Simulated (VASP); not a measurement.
Set up this calculation in VASP 6.6.1, as the native input.

```yaml
Task: relaxation of cell and atoms
Functional: PBE
Potentials_or_basis: VASP PAW PBE potentials, release 64 (Mg_sv_GW, O_GW)
Cutoff: 680 eV
k_mesh: 6 × 6 × 6
Occupations: fermi-dirac, width 0.05 eV
Spin: no spin polarisation
Further_INCAR_settings: ALGO = Normal; EDIFF = 1e-07; IBRION = 2; EDIFFG = -0.01; NSW = 40; ISIF = 3
```

The structure of MgO2 lies in POSCAR:

```
MgO2
1.0
    4.8286124700      0.0000000000      0.0000000000
    0.0000000000      4.8286124700      0.0000000000
    0.0000000000      0.0000000000      4.8286124700
Mg O
4 8
Direct
    0.0000000000      0.0000000000      0.0000000000
    0.5000000000      0.0000000000      0.5000000000
    0.5000000000      0.5000000000      0.0000000000
    0.0000000000      0.5000000000      0.5000000000
    0.5894244400      0.9105755600      0.0894244400
    0.9105755600      0.0894244400      0.5894244400
    0.0894244400      0.5894244400      0.9105755600
    0.4105755600      0.4105755600      0.4105755600
    0.5894244400      0.5894244400      0.5894244400
    0.9105755600      0.4105755600      0.0894244400
    0.0894244400      0.9105755600      0.4105755600
    0.4105755600      0.0894244400      0.9105755600
```

The cell is a database's computed one.

These files were run (other wordings do the same):

INCAR

```
PREC     = Accurate       # precision mode
ENCUT    = 680            # plane-wave cutoff, eV
EDIFF    = 1E-7           # SCF threshold, eV
ISMEAR   = -1             # smearing method
SIGMA    = 0.05           # smearing width, eV
LREAL    = F              # projectors in reciprocal space
LASPH    = T              # aspherical terms in the spheres
NELM     = 100            # most SCF steps
ALGO     = Normal         # electronic algorithm
ISIF     = 3              # what is computed and relaxed
LWAVE    = F              # write WAVECAR
LCHARG   = F              # write CHGCAR
GGA      = PE             # functional
IBRION   = 2              # ionic algorithm
NSW      = 40             # ionic steps
EDIFFG   = -0.01          # ionic threshold
```

KPOINTS

```
regular mesh
0
Gamma
  6 6 6
```

Potentials or basis: VASP PAW PBE potentials, release 64 (Mg_sv_GW, O_GW).

Launch:

```console
$ cat potpaw_PBE.64/Mg_sv_GW/POTCAR potpaw_PBE.64/O_GW/POTCAR > POTCAR
$ mpirun -np 1 vasp_std > vasp.out
```

Results of the run:

```json
{"Relaxed volume": "9.72 Å³/atom", "Relaxed cell": "a = 4.886 Å, b = 4.886 Å, c = 4.886 Å, α = 90.00°, β = 90.00°, γ = 90.00°", "Space group after relaxing (to 0.05 Å)": "Pa-3 (No. 205)", "Energy gained by relaxing": "5.1 meV/atom", "Ionic steps": "5", "Pressure after relaxing": "0.0 GPa", "Band gap on the k mesh": "3.85 eV, indirect (least direct gap 3.96 eV)"}
```

Wall time 13 min on 1 thread of Intel(R) Xeon(R) Platinum 8259CL CPU @ 2.50GHz (Skylake/Cascade Lake), with other jobs on the host, peak memory 0.36 GiB.
